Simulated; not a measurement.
The system is TaF3.

```
Ta F
1.0
     3.90120    0.00000    0.00000
     0.00000    3.90120    0.00000
     0.00000    0.00000    3.90120
Ta F
1 3
Cartesian
  0.0000 0.0000 0.0000
  0.0000 0.0000 1.9506
  0.0000 1.9506 0.0000
  1.9506 0.0000 0.0000
```

Base run:

| Item | Value |
| --- | --- |
| Program | unnamed code |
| Functional | PBE |
| Potentials or basis | JTH PAW |
| Cutoff | 1500 eV (not typed: the program's choice for these potentials) |
| k mesh | 7 × 7 × 7 |
| Occupations | fermi-dirac, width 0.05 eV |
| Spin | no spin polarisation |

Its results: band gap on the k mesh none (metal or under the smearing width); pressure 25.5 GPa.

After a change of settings the same cell gave: band gap on the k mesh none (metal or under the smearing width); pressure 24.7 GPa. Which change was it?
A. potentials or basis from JTH PAW to built-in PAW; cutoff from 1500 eV (not typed: the program's choice for these potentials) to 420 eV (not typed: the program's choice for these potentials)
B. potentials or basis from JTH PAW to built-in PAW earlier set; cutoff from 1500 eV (not typed: the program's choice for these potentials) to 1050 eV (not typed: the program's choice for these potentials); valence electrons from 34 to 48
C. potentials or basis from JTH PAW to PseudoDojo standard (PBE files); cutoff from 1500 eV (not typed: the program's choice for these potentials) to 1143 eV
D. potentials or basis from JTH PAW to NC; cutoff from 1500 eV (not typed: the program's choice for these potentials) to 1320 eV (not typed: the program's choice for these potentials); valence electrons from 34 to 48

C.

Timing: 8 timed runs behind this (PBE single point; inputs of 4 atoms) took 1 to 9.8 s of wall time each (median 7 s), on 2 threads of Arm Neoverse V1. Launch command: `dft run input.yaml --threads 2 --pin off --max-ram 5632MiB --backend cpu --events-out ev --progress --plain --runs-dir out`. The hosts were shared with other jobs. The program was a development build.
